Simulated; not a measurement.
## Charge transition levels of the O on the N site in GaN, term by term

All numbers below come from an electronic-structure code, DFT PBE, scalar-relativistic, plane waves, PAW. Settings: 420 eV cutoff, 3×3×3 k-mesh, Gaussian smearing of 0.01 eV, collinear spin in charge 0 alone.

Host crystal, relaxed:

```
CELL_PARAMETERS angstrom
3.21837 0.00000 0.00000
-1.60919 2.78719 0.00000
0.00000 0.00000 5.24317
ATOMIC_POSITIONS crystal
Ga 0.66667 0.33333 0.49913
Ga 0.33333 0.66667 0.99913
N 0.66667 0.33333 0.87587
N 0.33333 0.66667 0.37587
```

The O on the N site was set at (0.667, 0.333, 0.876) of the host cell, in a supercell of 16 sites (188 Å³), relaxed at fixed cell in each charge q, from a start with the atoms near it displaced at random. The host's Kohn–Sham gap is 1.71 eV and its static dielectric constant 10.9 (mean). For each charge: the supercell's free energy over the neutral one with q electrons exchanged at the valence band top, F(q) − F(0) + qE_v; the image-charge term; and the term that aligns the potential far from the defect with the host's.

```
 q F(q) − F(0) + qE_v (eV) image charge (eV) alignment (eV)
+1                   -2.833              0.327          -0.046
 0                    0.000              0.000           0.000
```

Task: Add the terms and find the levels between neighbouring charges, ε(q/q′) = [A(q′) − A(q)]/(q − q′), with and without the two corrections.

Result: A(q): -2.552 eV for +1, 0.000 eV for 0.
```json
{"level": "(+1/0)", "corrected (eV over E_v)": "2.55", "uncorrected (eV)": "2.83"}
```

As a check, a point charge in a simple cubic cell of this volume has q²αe²/(2εL) = 0.327 q² eV (e² = 14.40 eV Å, α = 2.837, L = 5.73 Å); the shape of the real cell and the anisotropy of ε can change it somewhat. The term grows as q², so it pushes donor levels down and acceptor levels up. The program doubts the alignment for q = +1, so levels beside it are uncertain by about that term.

Task: Which of these charges is lowest with the Fermi level at the valence band top, at mid-gap and at the conduction band bottom?

Result: The line A(q) + qE_F that lies lowest gives the charge: +1 at E_F = 0.00 eV, +1 at E_F = 0.86 eV, +1 at E_F = 1.71 eV. (+1/0) falls outside this Kohn–Sham gap, so the change of charge isn't reached within it; the real gap is usually wider and may hold a localised level, while a level that comes from a carrier in the host's bands only marks the band edge and moves with it. In charge 0 the cell has partly filled levels, from a carrier spread over the host's bands, a defect level that the small cell broadens into a band, or a degenerate defect level, so the levels beside it are doubtful. In charge 0 the extra carrier may sit in the host's bands, sampled away from their edge; a term of -0.84 eV would put the level beside it at that edge (it also undoes corrections that don't apply to a spread carrier) and isn't included above. Charges beyond those computed could lie lower near the band edges.

Task: The neutral defect forms at -0.72 eV with atoms taken from and returned to the elements. What are the formation energies at those three Fermi levels, and what share of sites would hold the defect at 1200 K with E_F at mid-gap, if the host still stood at that temperature?

Result: E_f = E_f(0) + A(q) + qE_F = -3.27, -2.42, -1.56 eV. With E_f this low the dilute formula fails: the defect would form in large numbers and pin the Fermi level, or these chemical potentials lie outside the host's range of stability. Both elements stand at their elemental potentials, a limit that the host or competing compounds often put out of reach. The small cell and the narrow Kohn–Sham gap leave errors of tenths of an eV or more.

Cost: 3 runs of about 16 core-minutes in all, on AMD EPYC (Zen 3) (shared hosts).